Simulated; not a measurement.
A surface is cut from this relaxed crystal of Si:

```xyz
2
Lattice="0.0000 2.7010 2.7010 2.7010 0.0000 2.7010 2.7010 2.7010 0.0000" Properties=species:S:1:pos:R:3 pbc="T T T"
Si    4.0515    4.0515    4.0515
Si    2.7010    2.7010    2.7010
```

Miller indices refer to the conventional cell of Fd-3m (No. 227), a = 5.402 Å, b = 5.402 Å, c = 5.402 Å, α = 90.00°, β = 90.00°, γ = 90.00°. The bulk's gap is 0.44 eV.

The (111) slab of 8 planes, 10.1 Å thick with 15 Å of vacuum as cut; outer planes Si (top) and Si (bottom).

Method: DFT LDA, scalar-relativistic, plane waves, PAW. Settings: cutoff 420 eV, Γ-centred mesh 9×9×1 on the computed 8-atom cell, Gaussian smearing of 0.05 eV; no spin polarisation. A dipole correction removes the field between periodic images along c.

This cut of an insulator is polar or leaves open shells, so the slab is metallic here; real surfaces compensate by reconstruction or adsorbates.

Results for the relaxed slab:

```json
{
 "Surface energy (mean of both faces)": "1.75 J/m²",
 "Gap of the slab on the mesh": "none (metal or semimetal)",
 "Work function": "4.86 eV"
}
```

Relaxation lowers the energy by 0.053 J/m² a face; the largest move is 0.120 Å.

| plane (bottom to top) | atoms | spacing to next, bulk (Å) | relaxed (Å) | change (%) |
| --- | --- | --- | --- | --- |
| 1 | Si | 0.780 | 0.642 | -17.7 |
| 2 | Si | 2.339 | 2.370 | +1.3 |
| 3 | Si | 0.780 | 0.761 | -2.4 |
| 4 | Si | 2.339 | 2.348 | +0.4 |
| 5 | Si | 0.780 | 0.761 | -2.4 |
| 6 | Si | 2.339 | 2.370 | +1.3 |
| 7 | Si | 0.780 | 0.642 | -17.7 |
| 8 | Si |  |  |  |

Gaps are read on the k points sampled, so a band crossing between them can be missed.

Wall-clock times, where recorded: LDA cell relaxation (2 atoms), 0.43 s on 8 threads; LDA single point (2 runs, 2 to 8 atoms), 0.55 to 4 s each on 4 to 8 threads; LDA relaxation (8 atoms), 13 s on 4 threads. They ran on AMD EPYC 7R43 (Zen 3) or AMD EPYC 9R45 (Zen 5). Launch command of the longest: `dft run input.yaml --threads 4 --pin off --max-ram 8192MiB --backend cpu --events-out ev --progress --plain --runs-dir out`. Each time covers all that its run computed. The hosts were shared with other jobs. The program was a development build.
